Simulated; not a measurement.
**SF₆ on several surfaces: where does it stick?**

Plane-wave DFT, PBE+D3(BJ), scalar-relativistic PAW potentials, cutoff 420 eV, no spin-orbit coupling; no spin polarisation. One SF₆ on the relaxed slab of each surface, relaxed from 2 starts; the lowest end is kept. E_ads counts from the clean slab and the free molecule, negative is bound, no zero-point or thermal terms.

```tsv
surface	area per molecule (Å²)	slab thickness (Å)
W (Im-3m)(100), top plane W	40	4.7
HfO₂ (Fm-3m)(111), top plane O	45	7.3
Si₃N₄ (P6_3/m)(100), top plane Si closed with F	44	5.4
```

Question: Order the surfaces by binding, and say what becomes of the molecule.

Answer:
| surface | E_ads (eV) | ends as | lowest atom over the slab (Å) |
| --- | --- | --- | --- |
| W (Im-3m)(100), top plane W | -6.42 | F + F + F + SF₃ | 1.56 |
| HfO₂ (Fm-3m)(111), top plane O | -0.24 | one piece | 2.46 |
| Si₃N₄ (P6_3/m)(100), top plane Si closed with F | -0.09 | one piece | 2.76 |

Question: What does that mean for selective growth or etching at 500 K?

Answer: Where it stays in one piece the residence time is τ = 10⁻¹³ s × exp(−E_ads/k_BT): HfO₂ (Fm-3m)(111), top plane O 10^-11 s, Si₃N₄ (P6_3/m)(100), top plane Si closed with F 10^-12 s. Where it came apart without a barrier in the relaxation, the energy is that of a reaction, and the way back is recombination. The spread of 6.33 eV between the strongest and the weakest surface is 147 k_BT, which favours W (Im-3m)(100), top plane W. Selectivity in a process also hangs on barriers, coverage, defects and the groups that really cover the surface; few starts were tried, so lower ends can exist.

Spin-orbit coupling, left out, matters for the members with heavy elements. Spin was left out for W (Im-3m)(100), top plane W, where a magnetic state may lie lower. Slabs are thin, meshes coarse (errors of a tenth or two of an eV), and their faces ideal or simply closed, not reconstructed as in a reactor.

Cost: about 200 core-minutes for the runs cited, on Intel Xeon 6975P-C (Granite Rapids), AMD EPYC 7R43 (Zen 3) (shared hosts).